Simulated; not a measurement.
## Mn$_{3}$GaN (Pm-3m): electronic heat capacity from the density of states

Level of theory: DFT r2SCAN, scalar-relativistic, plane waves, PAW.

Settings: cutoff 500 eV, Γ-centred mesh 10×10×10 on the computed 5-atom cell, Gaussian smearing of 0.10 eV; collinear spin from starting moments 3.48 3.48 3.48 -0.18 0 μB.

Relaxed cell: Pm-3m, a = 3.995 Å, b = 3.995 Å, c = 3.995 Å, α = 90.00°, β = 90.00°, γ = 90.00°, 5 atoms in the primitive cell. Whether it is the stable form of this composition wasn't checked.

The density of states at the Fermi level is 2.483 states/eV in the cell of 5 atoms (1 formula unit; both spins, tetrahedra on a 15×15×15 mesh). The run ends with a moment of 10.56 μB a cell (largest on a site 3.16 μB), and the figure is for this state; a paramagnetic sample can have a quite different one. Another magnetic order, if the compound takes it, can change N(E_F) and the shape of the cell a good deal, and may open a gap, where γ is close to zero.

**Question.** What Sommerfeld coefficient does this give?

**Answer.** Per formula unit N(E_F) = 2.483 states/eV. γ = (π²/3) k_B² N(E_F) N_A = 2.357 mJ/(mol K²) per state/eV, so γ = 5.9 mJ/(mol K²), a mole of formula units. This is the bare band result: a measured γ of the same phase and magnetic order is as a rule larger by a factor 1 + λ from phonons and spin fluctuations. N(E_F) at one energy is sensitive to the mesh where the density of states has sharp peaks.

The state reached may not be the lowest one. The run saw a state lower than the one given here. Moments started parallel, and an antiferromagnetic order may lie lower.

Only this magnetic start was tried.

Time and hardware: the run behind this (5 atoms in its input, 2 SCF iterations) took 73 s of wall time on one thread (processor not recorded). The program was a development build.
